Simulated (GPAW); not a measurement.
SbAs: single point with PBE

SbAs:

```xyz
2
Lattice="2.0327 1.1736 3.7166 -2.0327 1.1736 3.7166 0.0000 -2.3472 3.7166" Properties=species:S:1:pos:R:3 pbc="T T T"
Sb    0.0000    0.0000    8.5954
As    0.0000    0.0000    2.5544
```

The cell is a database's computed one.

```json
{
 "Program": "GPAW 26.7.0",
 "Task": "single point",
 "Functional": "PBE",
 "Potentials or basis": "GPAW PAW data sets (gpaw-data 1.2.1)",
 "Cutoff": "600 eV",
 "Basis": "pw",
 "k mesh": "8 × 8 × 8",
 "Occupations": "gaussian, width 0.027 eV",
 "Spin": "no spin polarisation"
}
```

- Pressure: 1.0 GPa
- Largest force: 0.162 eV/Å
- Band gap on the k mesh: none (metal or under the smearing width)

Forces in eV/Å, atoms in the order of the input:
```
Sb   0.000  0.000 -0.162
As   0.000  0.000  0.162
```

Stress tensor (GPa, compression positive):
```
1.20 0.00 0.00
0.00 1.20 0.00
0.00 0.00 0.55
```

Levels at points of the mesh, in eV from the Fermi level:
| k point | band 8 | band 9 | band 10 | band 11 | band 12 | band 13 |
| --- | --- | --- | --- | --- | --- | --- |
| (0.00, 0.00, 0.00) | -2.35 | -1.92 | -1.92 | 1.77 | 2.74 | 2.74 |
| (0.50, 0.00, 0.00) | -2.43 | -2.43 | -0.56 | -0.29 | 0.37 | 1.01 |
| (0.50, 0.50, 0.00) | -5.53 | -3.89 | -3.77 | 1.51 | 4.90 | 5.84 |
| (0.50, 0.50, 0.50) | -1.60 | -1.60 | -0.72 | 0.59 | 0.59 | 1.42 |

It took 34 s on 1 thread of Arm Neoverse V1 (shared host), peak memory 0.2 GiB.

Spin-orbit coupling is left out, which matters for the levels of Sb.
